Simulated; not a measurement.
# AlAu2 (I4/mmm): reference runs

Reference runs on AlAu2: the cell as given and a disturbed copy.

Everything below comes from runs of the program. Logs are shortened: lines on timing, memory, paths and dates and some standing lists are left out, and cuts for length are marked.

## (1) The crystal as given

The structure is tetragonal, space group I4/mmm (No. 139). The conventional cell has a = 3.343 Å, b = 3.343 Å, c = 8.798 Å, α = 90.00°, β = 90.00°, γ = 90.00°. Around Au (site symmetry 4mm) lie 5 Al at 2.73 to 3.02 Å and 5 Au at 2.75 to 2.88 Å. Al (site symmetry 4/mmm) is surrounded by 10 Au at 2.73 to 3.02 Å.

The cell comes from a database or a generator and needn't be the stable form of this composition.

## (2) Single point, PBE

File input.yaml:

```yaml
crystal:
  lattice:
    - [-1.671514475, 1.671514475, 4.39907524]
    - [1.671514475, -1.671514475, 4.39907524]
    - [1.671514475, 1.671514475, -4.39907524]
  atoms:
    - { symbol: Au, position: [0.3437272, 0.3437272, 0.0] }
    - { symbol: Au, position: [0.6562728, 0.6562728, 0.0] }
    - { symbol: Al, position: [0.0, 0.0, 0.0] }
hamiltonian:
  xc: pbe
  pseudopotentials: { kind: paw }
kpoints:
  mp_grid: { grid: [11, 11, 11] }
scf:
  occupations: { method: fermi_dirac, width: 0.05 }
output:
  forces: true
  stress: true
  eigenvalues: true
  write_density: true
  write_potential: true
  elf: true
  volumetric_format: npy
```

Potentials or basis: built-in PAW.

Command:

```bash
$ dft run input.yaml --threads 2 --pin off --max-ram 5120MiB --backend cpu --events-out ev --progress --plain --runs-dir out
```

Output:

```text
Warning: RAYON_NUM_THREADS=2 ignored (pool sized by the plan → 2); use --threads N
Engine: dft, aarch64-unknown-linux-gnu
Pseudopotentials: kind: paw
Pseudopotential: Au, paw, valence charge 19, recommended cutoff 420 eV (normal), Au.paw
Pseudopotential: Al, paw, valence charge 3, recommended cutoff 420 eV (normal), Al.paw
Functional definition: PBE
  parameter kappa = 0.804
  parameter beta = 0.06672455060314922
  exchange = pbe_x(kappa = kappa, mu = beta*pi^2/3)
  correlation = pbe_c(beta = beta)
Crystal: 3 atoms, lattice volume = 49.163 Å³
Basis set: ecut = 420 eV, 987 PW (Γ), exchange–correlation on 72×72×72 points (8 copies of the dense FFT grid, shifted against one another)
Bands: 25, of which v1, the nominal top of the filled ones, is band 21 counted from 1 (20 counted from 0)
Symmetry: 16 space group operations
Space group: I4/mmm (ITA 139), of the structure as read, at distance tolerance 3.7e-5 Å
k-points: 126 of 1331
Non-local potential: Au, projectors of the file, l = 0: 3, l = 1: 2, l = 2: 2, l = 3: 1
Non-local potential: Al, projectors of the file, l = 0: 2, l = 1: 2, l = 2: 1
PAW form: soft (Blöchl's): semilocal exchange-correlation on the pseudo side does not see the compensation charge
PAW one-centre angular grid: Au, 590 points (default); XC on 64 Gauss nodes
PAW one-centre angular grid: Al, 110 points (default); XC on 64 Gauss nodes
Initial density: superposition of atomic densities (neutral atoms: chi_scale 0, normalization atom), corrected by the library's trained network
Initial wavefunctions: pseudopotential atomic-orbital guess
Functional: x = pbe(κ = 0.804, μ = 0.2195149727645171), c = pbe(β = 0.06672455060314922)
SCF iter   1: F=—  HF=-26837.099637 eV  |F-HF|=—  |Δ(HF+E_count)|=         —  Δρ=4.15e-3  dr2=1.29e-2  ethr=1.77e-3  ⟨swp⟩=5.6  Hψ=12243  notcnv=0
preconditioner: auto → Kerker (q_TF=auto, 2.647 Å⁻¹)  [metal: Δε(μ)=0.020 eV  Ē_g=9.442 eV  σ=0.050 eV  W_gap=0.10  n_scr=10 (ndim 8)  ℏωp=26.5 eV  f_vac=0.000  D(μ)=0.79/eV (n_scr^D=2)]
SCF iter   2: F=—  HF=-26837.098388 eV  |F-HF|=—  |Δ(HF+E_count)|=   1.25e-3  Δρ=1.97e-3  dr2=2.83e-3  ethr=3.15e-5  ⟨swp⟩=1.7  Hψ=4630  notcnv=0
SCF iter   3: F=—  HF=-26837.097951 eV  |F-HF|=—  |Δ(HF+E_count)|=   4.37e-4  Δρ=6.43e-4  dr2=2.75e-4  ethr=6.91e-6  ⟨swp⟩=2.5  Hψ=4459  notcnv=0
SCF iter   4: F=—  HF=-26837.097894 eV  |F-HF|=—  |Δ(HF+E_count)|=   5.64e-5  Δρ=1.14e-4  dr2=8.52e-6  ethr=6.72e-7  ⟨swp⟩=2.5  Hψ=5143  notcnv=0
SCF iter   5: F=—  HF=-26837.097901 eV  |F-HF|=—  |Δ(HF+E_count)|=   6.17e-6  Δρ=2.86e-5  dr2=4.37e-7  ethr=2.08e-8  ⟨swp⟩=2.3  Hψ=4596  notcnv=0
SCF iter   6: F=-26837.097901 eV  HF=-26837.097901 eV  |F-HF|=3.02e-9  |Δ(HF+E_count)|=   5.86e-8  Δρ=4.93e-6  dr2=1.40e-8  ethr=2.44e-10  ⟨swp⟩=9.4  Hψ=20213  notcnv=0
SCF 1 converged in 6 iterations: F = -26837.097901 eV  dr2 = 1.40e-8
SCF converged after 6 iterations
Free energy (F): -26837.097901 eV
Harris-Foulkes:  -26837.097901 eV  (|F-HF|=3.02e-9)
Internal energy: -26837.091454 eV  (E = F + TS)
E sigma→0 (E₀):  -26837.094677 eV
Entropy (-TS):   -0.006447 eV (-2.149 meV/atom)
Fermi energy:    17.483199 eV
--- Per-component energies (eV) ---
  E_band       = -524.256162
  E_kinetic    = 1233.630446
  E_local      = -4430.886203  (includes V_loc(G=0)·N_el)
  E_nonlocal   = 153.998253
  E_hartree    = 1912.786592
  E_xc         = -497.934312
  E_vxc        = -582.485093  (∫ρ·V_xc dr)
  E_paw        = -19878.673111  (= ΣΔE_a)
  E_vpaw       = -724.094107  (= ΣTr[D̂ρ^β])
  E_aug_tail   = 0.002832  (compensation charges beyond the density's cutoff)
  E_ewald      = -5330.015950
  E_smearing   = -0.006447  (= −TS)
  E_closure    = -0.000000  (closes the sum)
  Σ components = -26837.097901   (vs F -26837.097901, Δ=0.00e0)
--- Forces (eV/Å), atoms counted from 1 ---
  atom   1  Au    -0.00000000    -0.00000000    -0.02198510
  atom   2  Au     0.00000000     0.00000000     0.02198510
  atom   3  Al    -0.00000000    -0.00000000     0.00000000
  max |Σ_I F_I| component: 6.94e-18 eV/Å
--- Stress (GPa, compression-positive) ---
        3.648576       0.000000      -0.000000
        0.000000       3.648576      -0.000000
       -0.000000      -0.000000       4.587825
  P = ⅓ Tr σ = 3.9617 GPa (39.617 kbar)
--- Band table (eV; the first three rows and the last of 126) ---
  k-point 0: bands = ["-88.7564", "-88.7442", "-40.2842", "-40.1959", "-40.1959", "-40.1405", "-40.1405", "-40.1208", "6.5341", "10.7442", "11.1695", "12.0712", "12.3878", "12.4244", "12.6241", "12.6241", "12.7085", "12.7085", "13.9898", "16.3139", "18.5730", "23.2807", "23.2807", "24.1997", "24.1997"]
  k-point 1: bands = ["-88.7561", "-88.7444", "-40.2833", "-40.1980", "-40.1949", "-40.1460", "-40.1411", "-40.1195", "6.7898", "10.9039", "11.2560", "11.8271", "12.0587", "12.1903", "12.6409", "12.7024", "12.7832", "12.9594", "13.9859", "16.7956", "18.7164", "21.6731", "22.3594", "22.6726", "23.7292"]
  k-point 2: bands = ["-88.7551", "-88.7451", "-40.2804", "-40.2036", "-40.1907", "-40.1612", "-40.1426", "-40.1174", "7.5147", "11.2600", "11.3528", "11.4815", "11.6972", "12.2206", "12.3544", "12.6333", "12.7251", "13.3338", "14.0591", "17.9252", "19.1581", "19.9902", "21.1725", "21.2275", "22.5171"]
  k-point 125: bands = ["-88.7520", "-88.7485", "-40.2297", "-40.2036", "-40.1995", "-40.1842", "-40.1326", "-40.1314", "8.4860", "9.1122", "10.7605", "10.8540", "11.7867", "11.8296", "12.5219", "12.9076", "13.6717", "14.0072", "14.0935", "14.6444", "19.3930", "20.5250", "24.2909", "24.6296", "25.5748"]
```

Run time: 5.8 s. Hardware: 2 threads of Arm Neoverse V1, shared host; peak memory 0.42 GiB.

Results:

```
Free energy            : -26837.0979 eV
Pressure               : 4.0 GPa
Largest force          : 0.022 eV/Å
Band gap on the k mesh : none (metal or under the smearing width)
```

Forces in eV/Å, atoms in the order of the input:
```
Au   0.000  0.000 -0.022
Au   0.000  0.000  0.022
Al   0.000  0.000  0.000
```

Spin-orbit coupling is left out, which matters for the levels of Au.

## (3) Single point, PBE (atoms moved at random, drawn with an rms of 0.05 Å)

File input.yaml:

```yaml
crystal:
  lattice:
    - [-1.671514475, 1.671514475, 4.39907524]
    - [1.671514475, -1.671514475, 4.39907524]
    - [1.671514475, 1.671514475, -4.39907524]
  atoms:
    - { symbol: Au, position: [0.339357, 0.335106, -0.001156] }
    - { symbol: Au, position: [0.664623, 0.646279, -0.004359] }
    - { symbol: Al, position: [-0.007355, -0.009237, -0.010713] }
hamiltonian:
  xc: pbe
  pseudopotentials: { kind: paw }
kpoints:
  mp_grid: { grid: [11, 11, 11] }
scf:
  occupations: { method: fermi_dirac, width: 0.05 }
output:
  forces: true
  stress: true
  eigenvalues: true
```

Potentials or basis: built-in PAW.

Command:

```bash
$ dft run input.yaml --threads 2 --pin off --max-ram 5120MiB --backend cpu --events-out ev --progress --plain --runs-dir out
```

Output:

```text
Warning: RAYON_NUM_THREADS=2 ignored (pool sized by the plan → 2); use --threads N
basis.fft_grid_basis auto: the FFT boxes are laid along the combinations [[1, 0, 1], [0, 1, 1], [0, 0, 1]] of the cell's own vectors, 3.343, 3.343 and 4.994 Å long. The dense box has 24×24×36 points. Along the cell's own vectors, as sized, it would have 36×36×36, 2.25 times as many. basis.fft_grid_basis: typed keeps the cell's own vectors: state it where this run's energies or levels are differenced outside the engine with another run's, or held beside a run that keeps those vectors.
Engine: dft, aarch64-unknown-linux-gnu
Pseudopotentials: kind: paw
Pseudopotential: Au, paw, valence charge 19, recommended cutoff 420 eV (normal), Au.paw
Pseudopotential: Al, paw, valence charge 3, recommended cutoff 420 eV (normal), Al.paw
Functional definition: PBE
  parameter kappa = 0.804
  parameter beta = 0.06672455060314922
  exchange = pbe_x(kappa = kappa, mu = beta*pi^2/3)
  correlation = pbe_c(beta = beta)
Crystal: 3 atoms, lattice volume = 49.163 Å³
Basis set: ecut = 420 eV, 987 PW (Γ), FFT grids on a1+a3, a2+a3, a3, exchange–correlation on 48×48×72 points (8 copies of the dense FFT grid, shifted against one another)
Bands: 25, of which v1, the nominal top of the filled ones, is band 21 counted from 1 (20 counted from 0)
Symmetry: 1 space group operations
Space group: P1 (ITA 1), of the structure as read, at distance tolerance 3.7e-5 Å
k-points: 666 of 1331 (time reversal used)
Non-local potential: Au, projectors of the file, l = 0: 3, l = 1: 2, l = 2: 2, l = 3: 1
Non-local potential: Al, projectors of the file, l = 0: 2, l = 1: 2, l = 2: 1
PAW form: soft (Blöchl's): semilocal exchange-correlation on the pseudo side does not see the compensation charge
PAW one-centre angular grid: Au, 590 points (default); XC on 64 Gauss nodes
PAW one-centre angular grid: Al, 110 points (default); XC on 64 Gauss nodes
Initial density: superposition of atomic densities (neutral atoms: chi_scale 0, normalization atom), corrected by the library's trained network
Initial wavefunctions: pseudopotential atomic-orbital guess
Functional: x = pbe(κ = 0.804, μ = 0.2195149727645171), c = pbe(β = 0.06672455060314922)
SCF iter   1: F=—  HF=-26837.080341 eV  |F-HF|=—  |Δ(HF+E_count)|=         —  Δρ=4.16e-3  dr2=1.31e-2  ethr=1.77e-3  ⟨swp⟩=5.6  Hψ=64588  notcnv=0
preconditioner: auto → Kerker (q_TF=auto, 2.647 Å⁻¹)  [metal: Δε(μ)=0.008 eV  Ē_g=9.421 eV  σ=0.050 eV  W_gap=0.04  n_scr=10 (ndim 8)  ℏωp=26.5 eV  f_vac=0.000  D(μ)=0.83/eV (n_scr^D=2)]
SCF iter   2: F=—  HF=-26837.079027 eV  |F-HF|=—  |Δ(HF+E_count)|=   1.31e-3  Δρ=1.93e-3  dr2=2.78e-3  ethr=3.19e-5  ⟨swp⟩=1.7  Hψ=25207  notcnv=0
SCF iter   3: F=—  HF=-26837.078572 eV  |F-HF|=—  |Δ(HF+E_count)|=   4.55e-4  Δρ=6.37e-4  dr2=2.59e-4  ethr=6.79e-6  ⟨swp⟩=2.5  Hψ=23882  notcnv=0
SCF iter   4: F=—  HF=-26837.078522 eV  |F-HF|=—  |Δ(HF+E_count)|=   4.94e-5  Δρ=1.12e-4  dr2=7.77e-6  ethr=6.33e-7  ⟨swp⟩=2.5  Hψ=27731  notcnv=0
SCF iter   5: F=—  HF=-26837.078507 eV  |F-HF|=—  |Δ(HF+E_count)|=   1.55e-5  Δρ=2.87e-5  dr2=4.34e-7  ethr=1.89e-8  ⟨swp⟩=2.2  Hψ=24540  notcnv=0
SCF iter   6: F=-26837.078507 eV  HF=-26837.078507 eV  |F-HF|=4.38e-9  |Δ(HF+E_count)|=   6.05e-8  Δρ=5.02e-6  dr2=1.48e-8  ethr=2.44e-10  ⟨swp⟩=6.1  Hψ=67241  notcnv=0
SCF 1 converged in 6 iterations: F = -26837.078507 eV  dr2 = 1.48e-8
SCF converged after 6 iterations
Free energy (F): -26837.078507 eV
Harris-Foulkes:  -26837.078507 eV  (|F-HF|=4.38e-9)
Internal energy: -26837.071919 eV  (E = F + TS)
E sigma→0 (E₀):  -26837.075213 eV
Entropy (-TS):   -0.006588 eV (-2.196 meV/atom)
Fermi energy:    17.480420 eV
--- Per-component energies (eV) ---
  E_band       = -523.524965
  E_kinetic    = 1233.583108
  E_local      = -4461.745618  (includes V_loc(G=0)·N_el)
  E_nonlocal   = 154.066430
  E_hartree    = 1928.562122
  E_xc         = -497.896657
  E_vxc        = -582.440757  (∫ρ·V_xc dr)
  E_paw        = -19878.695129  (= ΣΔE_a)
  E_vpaw       = -724.120326  (= ΣTr[D̂ρ^β])
  E_aug_tail   = 0.002853  (compensation charges beyond the density's cutoff)
  E_ewald      = -5314.949028
  E_smearing   = -0.006588  (= −TS)
  E_closure    = 0.000000  (closes the sum)
  Σ components = -26837.078507   (vs F -26837.078507, Δ=0.00e0)
--- Forces (eV/Å), atoms counted from 1 ---
  atom   1  Au    -0.10165511     0.01945469     0.50090313
  atom   2  Au     0.10859291    -0.11111111    -0.51772014
  atom   3  Al    -0.00693884     0.09165904     0.01681335
  max |Σ_I F_I| component: 3.67e-6 eV/Å
--- Stress (GPa, compression-positive) ---
        4.514202      -0.038532      -0.401252
       -0.038532       4.512059       0.261267
       -0.401252       0.261267       2.856317
  P = ⅓ Tr σ = 3.9609 GPa (39.609 kbar)
--- Band table (eV; the first three rows and the last of 666) ---
  k-point 0: bands = ["-88.7377", "-88.7224", "-40.2534", "-40.1859", "-40.1856", "-40.1167", "-40.1144", "-40.1056", "6.5505", "10.7250", "11.0721", "12.1435", "12.3463", "12.4986", "12.6568", "12.6837", "12.7135", "12.7166", "14.0948", "16.4442", "18.4144", "23.3743", "23.3781", "24.1032", "24.1212"]
  k-point 1: bands = ["-88.7373", "-88.7226", "-40.2531", "-40.1883", "-40.1843", "-40.1205", "-40.1163", "-40.1040", "6.8077", "10.8723", "11.1605", "11.8118", "12.1594", "12.2413", "12.5897", "12.6360", "12.8848", "13.0827", "14.0887", "16.8936", "18.5706", "21.7150", "22.3946", "22.6394", "23.6612"]
  k-point 2: bands = ["-88.7364", "-88.7233", "-40.2516", "-40.1942", "-40.1798", "-40.1366", "-40.1168", "-40.1006", "7.5364", "11.2299", "11.2942", "11.4001", "11.7851", "12.2886", "12.3076", "12.6531", "12.7830", "13.4539", "14.1509", "17.9811", "19.0543", "19.9978", "21.1610", "21.2567", "22.4560"]
  k-point 665: bands = ["-88.7346", "-88.7248", "-40.2412", "-40.2062", "-40.1771", "-40.1447", "-40.1205", "-40.1066", "8.9977", "10.5533", "11.2488", "11.4025", "11.6365", "11.9054", "12.5644", "13.0016", "13.2452", "13.8861", "14.2877", "16.1666", "17.3442", "19.6198", "21.0892", "23.1524", "23.9667"]
```

Wall time 36 s (2 threads of Arm Neoverse V1, shared host); peak memory 0.9 GiB.

What came out:

- Free energy: -26837.0785 eV
- Pressure: 4.0 GPa
- Largest force: 0.541 eV/Å
- Band gap on the k mesh: none (metal or under the smearing width)

Forces on the atoms (eV/Å):
```
Au  -0.102  0.019  0.501
Au   0.109 -0.111 -0.518
Al  -0.007  0.092  0.017
```

Stress tensor (GPa, compression positive):
```
 4.51 -0.04 -0.40
-0.04  4.51  0.26
-0.40  0.26  2.86
```

Levels at points of the mesh, in eV from the Fermi level:
```tsv
k point	band 17	band 18	band 19	band 20	band 21	band 22	band 23	band 24	band 25
(0.00, 0.00, 0.00)	-4.77	-4.76	-3.39	-1.04	0.93	5.89	5.90	6.62	6.64
```
